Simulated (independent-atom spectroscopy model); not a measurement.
CdPSe₃: ion backscattering

Material: CdPSe₃, density 4.826 g/cm³ (from a DFT-relaxed cell). Calculated for a thin film: kinematic factor at the mean atomic weight, Rutherford cross section in the laboratory frame with L'Ecuyer screening, area = atoms × cross section. Energy loss, isotope splitting and nuclear resonances are left out, resolution is ideal, and atoms about as light as the ion give no peak.

Conditions: 2 MeV ⁷Li ions, scattering angle 170°.

```
energy (keV)  assignment  relative intensity  kinematic factor  cross section (b/sr)
         801           P                 6.0            0.4005                 0.598
        1404          Se               100.0            0.7021                  3.34
        1561          Cd                66.6            0.7803                  6.68
```
